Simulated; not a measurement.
Structure: a 12-atom cell of FeAsS (P2_1/c) from a materials database, at its r2SCAN minimum. Space group P2_1/c (No. 14), monoclinic; conventional cell a = 5.697 Å, b = 5.643 Å, c = 5.715 Å, β = 111.7°, 14.22 Å³ an atom. Around Fe lie 3 S at 2.18–2.21 Å and 3 As at 2.37–2.40 Å; around As lie 1 S at 2.37 Å and 3 Fe at 2.37–2.40 Å; around S lie 3 Fe at 2.18–2.21 Å and 1 As at 2.37 Å.

```yaml
crystal:
  lattice:
    - [5.69729, 0.00000, -0.00230]
    - [0.00000, 5.64299, 0.00000]
    - [-2.11291, 0.00000, 5.30989]
  atoms:
    - { symbol: Fe, position: [0.71263, 0.50869, 0.20376] }
    - { symbol: Fe, position: [0.28737, 0.49131, 0.79624] }
    - { symbol: Fe, position: [0.28737, 0.00869, 0.29624] }
    - { symbol: Fe, position: [0.71263, 0.99131, 0.70376] }
    - { symbol: As, position: [0.14725, 0.63041, 0.37122] }
    - { symbol: As, position: [0.85275, 0.13041, 0.12878] }
    - { symbol: As, position: [0.14725, 0.86959, 0.87122] }
    - { symbol: As, position: [0.85275, 0.36959, 0.62878] }
    - { symbol: S, position: [0.34770, 0.13032, 0.67764] }
    - { symbol: S, position: [0.65230, 0.63032, 0.82236] }
    - { symbol: S, position: [0.34770, 0.36968, 0.17764] }
    - { symbol: S, position: [0.65230, 0.86968, 0.32236] }
```

The questions ask for values computed with an electronic-structure code on this geometry. The values are computed, spin-unpolarised, and not measurements.

Task: Is there a gap with PBE, and of what kind?

Result: With PBE the valence top lies at D and the conduction bottom at Γ, 0.71 eV higher; the smallest vertical gap, at k = (1/6, 1/4, 0), is 0.88 eV.

Task: How does the gap change from PBE to LDA (6×4×6)?

Result: The LDA gap is indirect, 0.70 eV (D to Γ), below the direct gap of 0.87 eV at k = (1/6, 1/4, 0). The gap differs by -0.01 eV from PBE's.

Task: How does the gap change from PBE to r2SCAN (6×4×6)?

Result: The r2SCAN gap is indirect, 0.83 eV (D to Γ), below the direct gap of 1.00 eV at Γ. The gap differs by +0.12 eV from PBE's.

Task: How does the gap change from PBE to DDH-PBE0 (4×4×4)?

Result: The DDH-PBE0 gap is indirect, 0.96 eV (D to Γ), below the direct gap of 1.14 eV at k = (1/6, 1/4, 0). The share of exact exchange is 0.042. The gap differs by +0.25 eV from PBE's.

Task: Roughly how does the cost of the LDA run (6×4×6) compare with r2SCAN's (6×4×6)?

Result: About 0.3 times as much (80 core-seconds against 4 core-minutes, on 4 threads of AMD EPYC 7R43 64-Core Processor (Zen 3) (shared host)).

Task: What do these levels agree on?

Result: Among these functionals the gap stays indirect.

Spin-orbit coupling is left out.

Coordinates of k points refer to the reciprocal vectors of the primitive cell of the runs.

The meshes of the hybrids are coarse, so their gaps aren't converged to the digits shown.
